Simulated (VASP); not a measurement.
# MgTe (Fm-3m) in VASP: notebook

Runs on MgTe. Level: HSE06. Tasks: equation of state.

All numbers are computed with VASP 6.6.1; they aren't measurements. Logs are shortened: lines on timing, memory, paths and dates and some standing lists are left out, and cuts for length are marked.

### 1 Starting point

The structure is cubic, space group Fm-3m (No. 225). The conventional cell has a = 5.921 Å, b = 5.921 Å, c = 5.921 Å, α = 90.00°, β = 90.00°, γ = 90.00°. Around Te (site symmetry m-3m) lie 6 Mg at 2.96 Å. Around Mg (site symmetry m-3m) lie 6 Te at 2.96 Å.

The cell comes from a database or a generator and needn't be the stable form of this composition.

### 2 Equation of state, HSE06, 24.90 Å³/atom (a relaxed cell with its volume scaled by 0.96)

File POSCAR:

```
MgTe                                    
1.0
    0.0000000000      2.9202541946      2.9202541946
    2.9202541946      0.0000000000      2.9202541946
    2.9202541946      2.9202541946     -0.0000000000
  Te              Mg            
     1     1
Direct
     0.5000000000000000    0.5000000000000000    0.5000000000000000
     0.0000000000000000    0.0000000000000000    0.0000000000000000
```

File INCAR.step1:

```
  PREC = Accurate
  ENCUT = 520
  EDIFF = 1E-5
  ISMEAR = 0
  SIGMA = 0.02
  LREAL = False
  LASPH = True
  NELM = 60
  ALGO = Normal
  ISIF = 2
  LWAVE = True
  LCHARG = False
  GGA = PE
  KPAR = 4
```

File INCAR.step2:

```
  PREC = Accurate
  ENCUT = 520
  EDIFF = 1E-6
  ISMEAR = 0
  SIGMA = 0.02
  LREAL = False
  LASPH = True
  NELM = 60
  ALGO = Normal
  ISIF = 2
  LWAVE = False
  LCHARG = False
  GGA = PE
  LHFCALC = True
  HFSCREEN = 0.2
  PRECFOCK = Fast
  ISTART = 1
  KPAR = 4
```

File KPOINTS:

```
Automatic mesh
0
Gamma
  6 6 6
```

Potentials or basis: VASP PAW PBE potentials, release 64 (Te, Mg).

The run is started by

```console
cat potpaw_PBE.64/Te/POTCAR potpaw_PBE.64/Mg/POTCAR > POTCAR
cp INCAR.step1 INCAR
mpirun -np 4 vasp_std > vasp.out
cp INCAR.step2 INCAR
mpirun -np 4 vasp_std > vasp.out
```

OUTCAR:

```text
PREC = Accurate
   ENCUT = 520
   EDIFF = 1E-6
   ISMEAR = 0
   LREAL = False
   LASPH = True
   NELM = 60
   ISIF = 2
   GGA = PE
   LHFCALC = True
   HFSCREEN = 0.2
   PRECFOCK = Fast
   ISTART = 1

 ion  position               nearest neighbor table
   1  0.500  0.500  0.500-   2 2.92   2 2.92   2 2.92   2 2.92   2 2.92   2 2.92
   2  0.000  0.000  0.000-   1 2.92   1 2.92   1 2.92   1 2.92   1 2.92   1 2.92

  LATTYP: Found a face centered cubic cell.
 ALAT       =     5.8405083892

  Lattice vectors:

 A1 = (   0.0000000000,   2.9202541946,   2.9202541946)
 A2 = (   2.9202541946,   0.0000000000,   2.9202541946)
 A3 = (   2.9202541946,   2.9202541946,   0.0000000000)

Analysis of symmetry for initial positions (statically):
=====================================================================
 Subroutine PRICEL returns:
 Original cell was already a primitive cell.

 Routine SETGRP: Setting up the symmetry group for a
 face centered cubic supercell.

 Subroutine GETGRP returns: Found 48 space group operations
 (whereof 48 operations were pure point group operations)
 out of a pool of 48 trial point group operations.

The static configuration has the point symmetry O_h .

Analysis of symmetry for dynamics (positions and initial velocities):
=====================================================================
 Subroutine PRICEL returns:
 Original cell was already a primitive cell.

 Routine SETGRP: Setting up the symmetry group for a
 face centered cubic supercell.

 Subroutine GETGRP returns: Found 48 space group operations
 (whereof 48 operations were pure point group operations)
 out of a pool of 48 trial point group operations.

The dynamic configuration has the point symmetry O_h .

 Subroutine INISYM returns: Found 48 space group operations
 (whereof 48 operations are pure point group operations),
 and found     1 'primitive' translations

----------------------------------------------------------------------------------------

                                     Primitive cell

  volume of cell :      49.8072

  direct lattice vectors                    reciprocal lattice vectors
     0.000000000  2.920254195  2.920254195    -0.171217972  0.171217972  0.171217972
     2.920254195  0.000000000  2.920254195     0.171217972 -0.171217972  0.171217972
     2.920254195  2.920254195  0.000000000     0.171217972  0.171217972 -0.171217972

  length of vectors
     4.129863088  4.129863088  4.129863088     0.296558226  0.296558226  0.296558226

  position of ions in fractional coordinates (direct lattice)
     0.500000000  0.500000000  0.500000000
     0.000000000  0.000000000  0.000000000

  ion indices of the primitive-cell ions
   primitive index   ion index
                 1           1
                 2           2

----------------------------------------------------------------------------------------

 KPOINTS: Automatic mesh

Automatic generation of k-mesh.
 Grid dimensions read from file:
 generate k-points for:    6    6    6

 Generating k-lattice:

  Cartesian coordinates                     Fractional coordinates (reciprocal lattice)
    -0.028536329  0.028536329  0.028536329     0.166666667  0.000000000  0.000000000
     0.028536329 -0.028536329  0.028536329     0.000000000  0.166666667  0.000000000
     0.028536329  0.028536329 -0.028536329     0.000000000  0.000000000  0.166666667

  Length of vectors
     0.049426371  0.049426371  0.049426371

  Shift w.r.t. Gamma in fractional coordinates (k-lattice)
     0.000000000  0.000000000  0.000000000

 Subroutine IBZKPT returns following result:
 ===========================================

 Found     16 irreducible k-points:

 Following reciprocal coordinates:
            Coordinates               Weight
  0.000000  0.000000  0.000000      1.000000
  0.166667  0.000000  0.000000      8.000000
  0.333333  0.000000  0.000000      8.000000
  0.500000  0.000000  0.000000      4.000000
  0.166667  0.166667  0.000000      6.000000
  0.333333  0.166667  0.000000     24.000000
[... 8 lines left out ...]
 -0.333333  0.333333  0.166667     24.000000
 -0.333333  0.500000  0.166667     12.000000
   k-points           NKPTS =     16   k-points in BZ     NKDIM =    216   number of bands    NBANDS=      8
   number of dos      NEDOS =    301   number of ions     NIONS =      2
   total plane-waves  NPLWV =  32768
   dimension x,y,z NGX =    32 NGY =   32 NGZ =   32
   dimension x,y,z NGXF=    64 NGYF=   64 NGZF=   64
   ions per type =               1   1
   NGX,Y,Z   is equivalent  to a cutoff of  12.88, 12.88, 12.88 a.u.
   NGXF,Y,Z  is equivalent  to a cutoff of  25.76, 25.76, 25.76 a.u.
 SYSTEM =  unknown system
   PREC   = accura    normal or accurate (medium, high low for compatibility)
   ISTART =      1    job   : 0-new  1-cont  2-samecut
   ICHARG =      0    charge: 1-file 2-atom 10-const
   ISPIN  =      1    spin polarized calculation?
   LNONCOLLINEAR =      F non collinear calculations
   LSORBIT =      F    spin-orbit coupling
   LASPH  =      T    aspherical Exc in radial PAW
   ENCUT  =  520.0 eV  38.22 Ry    6.18 a.u.   7.68  7.68  7.68*2*pi/ulx,y,z
   NELM   =     60;   NELMIN=  2; NELMDL=  0     # of ELM steps
   EDIFF  = 0.1E-05   stopping-criterion for ELM
   LREAL  =      F    real-space projection
   EDIFFG = 0.1E-04   stopping-criterion for IOM
   NSW    =      0    number of steps for IOM
   IBRION =     -1    ionic relax: 0-MD 1-quasi-New 2-CG
   NFREE  =      0    steps in history (QN), initial steepest desc. (CG)
   ISIF   =      2    stress and relaxation
   ISYM   =      3    0-nonsym 1-usesym 2-fastsym
   POTIM  = 0.5000    time-step for ionic-motion
   TEBEG  =    0.0;   TEEND  =   0.0 temperature during run
   PSTRESS=    0.0 pullay stress
   NELECT =       8.0000    total number of electrons
   NUPDOWN=      -1.0000    fix difference up-down
   EMIN   =  10.00;   EMAX   =-10.00  energy-range for DOS
   EFERMI =   0.00;   METHOD = LEGACY
   ISMEAR =     0;   SIGMA  =   0.02  broadening in eV -4-tet -1-fermi 0-gaus
   EFERMI_NEDOS =   21; number of points for ismear=-14 and -15
   IALGO  =     38    algorithm
   IMIX   =      1    mixing-type and parameters
     AMIX     =   0.40;   BMIX     =  1.00
     AMIX_MAG =   1.60;   BMIX_MAG =  1.00
  volume/ion in A,a.u.               =      24.90       168.06
  Fermi-wavevector in a.u.,A,eV,Ry     =   0.889899  1.681666 10.774735  0.791921
  Thomas-Fermi vector in A             =   2.011520
   LORBIT       =      0    0 simple, 1 ext, 2 COOP (PROOUT), +10 PAW based schemes
   GGA     = PE    functional components
   LHFCALC =     T    Hartree Fock is set to
   PRECFOCK=fast      Normal, Fast or Accurate (Low or Medium for compatibility)
   ENCUT4O =  -1.0   cutoff for four orbital integrals eV
   NKREDX  =     1    reduce k-point grid by
   NKREDY  =     1    reduce k-point grid by
   NKREDZ  =     1    reduce k-point grid by
   AEXX    =    0.2500 exact exchange contribution
   HFSCREEN=    0.2000 screening length (either q_TF or 0.3 A-1)
   HFSCREENC=   0.2000 screening length for correlation (either q_TF or 0.3 A-1)
   ENCUTFOCK=  -1.0 apply spherical cutoff to Coloumb kernel
   IVDW    =     0    specifies the selected vdW correction
   LEPSILON=     F    determine dielectric tensor
   LRPA    =     F    only Hartree local field effects (RPA)
 non-spin polarized calculation
 Gauss-broadening in eV      SIGMA  =   0.02
  energy-cutoff  :      520.00
  volume of cell :       49.81
 maximum number of plane-waves:      1363
  NGX = 18; NGY = 18; NGZ = 18

 number of electron       8.0000000 magnetization

 Free energy of the ion-electron system (eV)
  ---------------------------------------------------
  ext. energy  EPLUGINS =         0.00000000
  ---------------------------------------------------
  free energy    TOTEN  =        -7.41844078 eV

  energy without entropy =       -7.41844078  energy(sigma->0) =       -7.41844078

 E-fermi :   4.7175     XC(G=0):  -7.7372

 val. band max:        4.6219520101   @ k =   0.0000   0.0000   0.0000
 cond. band min:       5.7152240820   @ k =   0.5000   0.5000   0.0000
 fundamental gap:      1.0932720718
 Fermi energy:         4.7174734014

 k-point     1 :       0.0000    0.0000    0.0000
  band No.  band energies     occupation
      1      -8.2198      2.00000
      2       4.6220      2.00000
      3       4.6220      2.00000
      4       4.6220      2.00000
      5       7.9027      0.00000
      6      11.4319      0.00000
      7      11.4319      0.00000
      8      11.4319      0.00000

 k-point     2 :       0.1667    0.0000    0.0000
  band No.  band energies     occupation
      1      -7.9443      2.00000
      2       2.6251      2.00000
      3       4.4379      2.00000
      4       4.4379      2.00000
      5       8.9622      0.00000
      6      11.5368      0.00000
      7      11.5368      0.00000
      8      11.5640      0.00000

 k-point     3 :       0.3333    0.0000    0.0000
  band No.  band energies     occupation
      1      -7.2574      2.00000
      2       0.1034      2.00000
      3       4.1292      2.00000
      4       4.1292      2.00000
      5       8.7474      0.00000
      6      10.3634      0.00000
      7      10.3634      0.00000
      8      12.3899      0.00000
[... 122 lines left out ...]
 k-point    15 :      -0.3333    0.3333    0.1667
  band No.  band energies     occupation
      1      -6.4398      2.00000
      2      -0.0429      2.00000
      3       1.4111      2.00000
      4       2.5647      2.00000
      5       8.6886      0.00000
      6      10.2197      0.00000
      7      12.6681      0.00000
      8      12.7947      0.00000

 k-point    16 :      -0.3333    0.5000    0.1667
  band No.  band energies     occupation
      1      -6.3155      2.00000
      2       0.2622      2.00000
      3       1.5030      2.00000
      4       1.7011      2.00000
      5       7.7219      0.00000
      6      10.1260      0.00000
      7      12.2498      0.00000
      8      14.0480      0.00000

------------------------ aborting loop because EDIFF is reached ----------------------------------------

  FORCE on cell =-STRESS in cart. coord.  units (eV):
  Direction    XX          YY          ZZ          XY          YZ          ZX
  --------------------------------------------------------------------------------------
  -------------------------------------------------------------------------------------
  Total        0.7085555      0.7085555      0.7085555     -0.0000000      0.0000000     -0.0000000
  in kB       22.7925278     22.7925278     22.7925278     -0.0000000      0.0000000     -0.0000000
  external PRESSURE =      22.7925278 kB  Pullay stress =       0.0000000 kB

 VOLUME and BASIS-vectors are now :
 -----------------------------------------------------------------------------
  energy-cutoff  :      520.00
  volume of cell :       49.81
      direct lattice vectors                 reciprocal lattice vectors
     0.000000000  2.920254195  2.920254195    -0.171217972  0.171217972  0.171217972
     2.920254195  0.000000000  2.920254195     0.171217972 -0.171217972  0.171217972
     2.920254195  2.920254195  0.000000000     0.171217972  0.171217972 -0.171217972

 POSITION                                       TOTAL-FORCE (eV/Angst)
 -----------------------------------------------------------------------------------
      2.92025      2.92025      2.92025        -0.000000      0.000000      0.000000
      0.00000      0.00000      0.00000         0.000000     -0.000000     -0.000000
 -----------------------------------------------------------------------------------
    total drift:                                0.000003      0.000004      0.000004

  FREE ENERGIE OF THE ION-ELECTRON SYSTEM (eV)
  ---------------------------------------------------
  free  energy   TOTEN  =        -7.4184407781 eV

  energy  without entropy=       -7.4184407781  energy(sigma->0) =       -7.41844078
```

Wall time 53 s (4 MPI ranks of Intel Xeon 6975P-C (Granite Rapids), shared host); peak memory 0.27 GiB.

What came out:

| Quantity | Value |
| --- | --- |
| Free energy | -7.4184 eV |
| Pressure | 2.3 GPa |
| Band gap on the k mesh | 1.09 eV, indirect (least direct gap 3.24 eV) |

Caveat: the PAW data sets were made with another functional, which shifts forces and pressure a little; spin-orbit coupling is left out, which moves the levels of the heavy elements.

### 3 Equation of state, HSE06, 25.42 Å³/atom (a relaxed cell with its volume scaled by 0.98)

File POSCAR:

```
MgTe                                    
1.0
    0.0000000000      2.9403945152      2.9403945152
    2.9403945152      0.0000000000      2.9403945152
    2.9403945152      2.9403945152     -0.0000000000
  Te              Mg            
     1     1
Direct
     0.5000000000000000    0.5000000000000000    0.5000000000000000
     0.0000000000000000    0.0000000000000000    0.0000000000000000
```

INCAR.step1 is that of step 2.

INCAR.step2 is that of step 2.

KPOINTS is that of step 2.

Potentials or basis: VASP PAW PBE potentials, release 64 (Te, Mg).

The run is started by

```console
cat potpaw_PBE.64/Te/POTCAR potpaw_PBE.64/Mg/POTCAR > POTCAR
cp INCAR.step1 INCAR
mpirun -np 4 vasp_std > vasp.out
cp INCAR.step2 INCAR
mpirun -np 4 vasp_std > vasp.out
```

It took 50 s on 4 MPI ranks of Intel Xeon 6975P-C (Granite Rapids), shared host; peak memory 0.27 GiB.

The run converged. Its results:

| Quantity | Value |
| --- | --- |
| Free energy | -7.4293 eV |
| Pressure | 1.1 GPa |
| Band gap on the k mesh | 1.08 eV, indirect (least direct gap 3.13 eV) |

Caveat: the PAW data sets were made with another functional, which shifts forces and pressure a little; spin-orbit coupling is left out, which moves the levels of the heavy elements.

### 4 Equation of state, HSE06, 25.94 Å³/atom

File POSCAR:

```
MgTe                                    
1.0
    0.0000000000      2.9602626484      2.9602626484
    2.9602626484      0.0000000000      2.9602626484
    2.9602626484      2.9602626484     -0.0000000000
  Te              Mg            
     1     1
Direct
     0.5000000000000000    0.5000000000000000    0.5000000000000000
     0.0000000000000000    0.0000000000000000    0.0000000000000000
```

INCAR.step1 is that of step 3.

INCAR.step2 is that of step 3.

KPOINTS is that of step 3.

The run is started by

```console
cat potpaw_PBE.64/Te/POTCAR potpaw_PBE.64/Mg/POTCAR > POTCAR
cp INCAR.step1 INCAR
mpirun -np 4 vasp_std > vasp.out
cp INCAR.step2 INCAR
mpirun -np 4 vasp_std > vasp.out
```

Run time: 54 s. Hardware: 4 MPI ranks of Intel Xeon 6975P-C (Granite Rapids), shared host; peak memory 0.27 GiB.

It converged, with:

- Free energy: -7.4328 eV
- Pressure: 0.0 GPa
- Band gap on the k mesh: 1.07 eV, indirect (least direct gap 2.99 eV)

Caveat: the PAW data sets were made with another functional, which shifts forces and pressure a little; spin-orbit coupling is left out, which moves the levels of the heavy elements.

### 5 Equation of state, HSE06, 26.46 Å³/atom (a relaxed cell with its volume scaled by 1.02)

File POSCAR:

```
MgTe                                    
1.0
    0.0000000000      2.9798676081      2.9798676081
    2.9798676081      0.0000000000      2.9798676081
    2.9798676081      2.9798676081     -0.0000000000
  Te              Mg            
     1     1
Direct
     0.5000000000000000    0.5000000000000000    0.5000000000000000
     0.0000000000000000    0.0000000000000000    0.0000000000000000
```

INCAR.step1 is that of step 4.

INCAR.step2 is that of step 4.

KPOINTS is that of step 4.

The run is started by

```console
cat potpaw_PBE.64/Te/POTCAR potpaw_PBE.64/Mg/POTCAR > POTCAR
cp INCAR.step1 INCAR
mpirun -np 4 vasp_std > vasp.out
cp INCAR.step2 INCAR
mpirun -np 4 vasp_std > vasp.out
```

Run time: 50 s. Hardware: 4 MPI ranks of Intel Xeon 6975P-C (Granite Rapids), shared host; peak memory 0.27 GiB.

The run converged. Its results:

```
Free energy            : -7.4296 eV
Pressure               : -1.0 GPa
Band gap on the k mesh : 1.05 eV, indirect (least direct gap 2.86 eV)
```

Caveat: the PAW data sets were made with another functional, which shifts forces and pressure a little; spin-orbit coupling is left out, which moves the levels of the heavy elements.

### 6 Equation of state, HSE06, 26.98 Å³/atom (a relaxed cell with its volume scaled by 1.04)

File POSCAR:

```
MgTe                                    
1.0
    0.0000000000      2.9992179400      2.9992179400
    2.9992179400      0.0000000000      2.9992179400
    2.9992179400      2.9992179400     -0.0000000000
  Te              Mg            
     1     1
Direct
     0.5000000000000000    0.5000000000000000    0.5000000000000000
     0.0000000000000000    0.0000000000000000    0.0000000000000000
```

INCAR.step1 is that of step 5.

INCAR.step2 is that of step 5.

KPOINTS is that of step 5.

Potentials or basis: VASP PAW PBE potentials, release 64 (Te, Mg).

The run is started by

```console
cat potpaw_PBE.64/Te/POTCAR potpaw_PBE.64/Mg/POTCAR > POTCAR
cp INCAR.step1 INCAR
mpirun -np 4 vasp_std > vasp.out
cp INCAR.step2 INCAR
mpirun -np 4 vasp_std > vasp.out
```

It took 54 s on 4 MPI ranks of Intel Xeon 6975P-C (Granite Rapids), shared host; peak memory 0.27 GiB.

The run converged. Its results:

| Item | Value |
| --- | --- |
| Free energy | -7.4205 eV |
| Pressure | -1.9 GPa |
| Band gap on the k mesh | 1.04 eV, indirect (least direct gap 2.73 eV) |

Caveat: the PAW data sets were made with another functional, which shifts forces and pressure a little; spin-orbit coupling is left out, which moves the levels of the heavy elements.

### 7 Equation of state, HSE06

No new run: the results of the series are fitted here.

What came out:

```
Equilibrium volume                      : 25.94 Å³/atom
Bulk modulus                            : 51 GPa
Pressure derivative of the bulk modulus : 4.2 (rough: it moves with the points fitted)
```

Energy against volume, from the lowest point:
```
volume (Å³/atom)  energy (meV/atom)
          24.904               7.18
          25.422               1.74
          25.941               0.00
          26.460               1.58
          26.979               6.17
```

Caveat: the PAW data sets were made with another functional, which shifts forces and pressure a little. The run has no spin-orbit coupling, so splittings on Te are missing.

### 8 For comparison

An earlier run on the cell as given: functional PBE; potentials or basis VASP PAW PBE potentials, release 64 (Te, Mg); cutoff 520 eV; k mesh 8 × 8 × 8; occupations fermi-dirac, width 0.05 eV; no spin polarisation.

- Pressure: 0.7 GPa
- Band gap on the k mesh: 0.43 eV, indirect (least direct gap 2.19 eV)
